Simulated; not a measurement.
**KMnF3: the effect of fixed moment**

The system is KMnF3.

```xyz
5
Lattice="4.1893 0.0000 0.0000 0.0000 4.1893 0.0000 0.0000 0.0000 4.1893" Properties=species:S:1:pos:R:3 pbc="T T T"
Mn    0.0000    0.0000    0.0000
K     2.0947    2.0947    2.0947
F     0.0000    0.0000    2.0947
F     0.0000    2.0947    0.0000
F     2.0947    0.0000    0.0000
```

Alike in all runs:

```yaml
Program: an electronic-structure code
Task: single point
Functional: PBE
Potentials_or_basis: built-in PAW
Cutoff: "420 eV (not typed: the program's choice for these potentials)"
k_mesh: 5 × 5 × 5
Occupations: fermi-dirac, width 0.05 eV
```

```csv
fixed moment,spin,starting moments,energy over the lowest run (meV/atom),pressure (GPa)
0,"collinear spin, program default start",-,567.1,-7.5
1,"collinear spin, ferromagnetic start","[1.0, 0.0, 0.0, 0.0, 0.0] μB",507.2,-3.3
2,"collinear spin, ferromagnetic start","[2.0, 0.0, 0.0, 0.0, 0.0] μB",?,?
3,"collinear spin, ferromagnetic start","[3.0, 0.0, 0.0, 0.0, 0.0] μB",316.3,-4.2
4,"collinear spin, ferromagnetic start","[4.0, 0.0, 0.0, 0.0, 0.0] μB",158.8,-1.1
5,"collinear spin, ferromagnetic start","[5.0, 0.0, 0.0, 0.0, 0.0] μB",0.0,3.1
6,"collinear spin, ferromagnetic start","[6.0, 0.0, 0.0, 0.0, 0.0] μB",807.9,11.5
8,"collinear spin, ferromagnetic start","[8.0, 0.0, 0.0, 0.0, 0.0] μB",2846.7,27.7
```

Task: What does the run with fixed moment 2 give?

Result: Energy over the lowest run 443.8 meV/atom; pressure -6.2 GPa.

Worked out: A parabola through the other rows of the energy over the lowest run, of slope -182 meV/atom per unit of fixed moment there, gives 29.2 meV/atom, against the run's 443.8. A parabola through the other rows of the pressure, of slope 1.24 GPa per unit of fixed moment there, gives -5.9 GPa, against the run's -6.2.

Caveats: the total moment is fixed, so each spin has its own Fermi level; the thresholds are loose for stress; a cell with one magnetic atom can't hold antiferromagnetic order, which such compounds often take (some runs).

Run times: 8 timed runs behind this (PBE single point; inputs of 5 atoms) took 1.2 to 2.2 s of wall time each (median 1.6 s), on 2 threads of Intel Xeon Platinum 8488C (Sapphire Rapids). Launch command: `dft run input.yaml --threads 2 --pin off --max-ram 5632MiB --backend cpu --events-out ev --progress --plain --runs-dir out`. The hosts were shared with other jobs. The program was a development build.
